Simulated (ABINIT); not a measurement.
AlAs:

```xyz
2
Lattice="0.0000 2.8304 2.8304 2.8304 0.0000 2.8304 2.8304 2.8304 0.0000" Properties=species:S:1:pos:R:3 pbc="T T T"
As    4.2456    4.2456    4.2456
Al    0.0000    0.0000    0.0000
```

Program: ABINIT 10.8.3 (patched build). Alike in all runs: cell as given; smearing fermi-dirac 0.05 eV.

Problem. Order these runs on this cell by their band gap on the k mesh, lowest first.
A. level r2SCAN; potentials or basis JTH PAW PBE v2.0; spin off; k mesh 5 × 5 × 5; cutoff (eV) 653; fine-grid cutoff 1251.72 eV; mesh quality not flagged
B. level PBEsol; potentials or basis JTH PAW PBE v2.0; spin off; k mesh 5 × 5 × 5; cutoff (eV) 544; fine-grid cutoff 1088.46 eV; mesh quality not flagged
C. level r2SCAN; potentials or basis JTH PAW PBE v2.0; spin off; k mesh 3 × 3 × 3; cutoff (eV) 653; fine-grid cutoff 1251.72 eV; mesh quality coarse
D. level LDA; potentials or basis JTH PAW LDA v2.0; spin SOC, no magnetisation; k mesh 8 × 8 × 8; cutoff (eV) 544; fine-grid cutoff 1088.46 eV; mesh quality not flagged

Solution. D (1.25 eV), B (1.53 eV), A (2.01 eV), C (2.31 eV).

Caveats: some runs use coarse meshes; an odd mesh through Γ misses points on the zone boundary, where band edges often lie (some runs).

A k mesh can miss the band edges, odd and even meshes differently.

Runs at the PBE level aren't shown here.

Wall times with 2 atoms in the input: PBEsol single point, 15 s; r2SCAN single point (2 runs), 23 to 46 s each; LDA band structure with spin-orbit coupling, 6.7 min. They ran on one thread of Arm Neoverse V1 or Intel Xeon Platinum 8259CL (Skylake/Cascade Lake). Launch command: `abinit run.abi > log 2>&1`. The times give a sense of scale, and aren't a controlled comparison. The hosts were shared with other jobs, which can slow a run.
